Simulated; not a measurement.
**MgO: computed DOS**

Space group Fm-3m (No. 225). a = 4.270 Å, b = 4.270 Å, c = 4.270 Å, α = 90.00°, β = 90.00°, γ = 90.00°
```tsv
atom	site	symmetry	x	y	z
Mg	4a	m-3m	0.0000	0.0000	0.0000
O	4b	m-3m	0.5000	0.0000	0.0000
```

The runs use the primitive cell with vectors (0.000, 2.135, 2.135), (2.135, 0.000, 2.135), (2.135, 2.135, 0.000) Å, to which the k mesh refers.

The cell is a measured one (Crystallography Open Database entry 9006462); the temperature and pressure of the measurement aren't taken into account, and nothing was relaxed. It was measured hot, at 1305 K.

All numbers below come from DFT, PBE, all-electron LAPW, scalar-relativistic.

Sampling and basis: a Γ-centred 11×11×11 k mesh, Fermi–Dirac smearing of 0.01 eV, basis error target 1 meV/atom, no spin polarisation.

States per eV and cell, averaged over 0.6 eV, from -4.6 to 0.0 eV, with energies (bin centres) from the valence-band top; empty bins are left out. The partial columns, the largest 3 alone, are projections on Löwdin-orthogonalised atomic shells (those that the program's projection atoms carry: the occupied ones and, for some elements, an empty d or f shell; other empty shells have no column), summed over atoms of an element. Weights on diffuse s and p shells depend on that basis and aren't pure angular character.

```tsv
E (eV)	total	O 2p	Mg 3s	O 2s
-4.4	0.11	0.08	0.03	0.00
-3.8	1.22	1.00	0.17	0.01
-3.2	1.48	1.23	0.18	0.03
-2.6	0.66	0.57	0.05	0.02
-2.0	1.02	0.94	0.03	0.01
-1.4	1.86	1.76	0.03	0.01
-0.8	2.82	2.74	0.01	0.00
-0.2	0.84	0.83	0.00	0.00
```

(1) Which of the resolved shells contributes most in the top eV of the valence band?

Answers

(1) O 2p, with 98 % of all states there; Mg 3s follows with 0 %.

The run behind this (2 atoms in its input) needed 8.7 s on one thread (processor not recorded). The program was a development build.
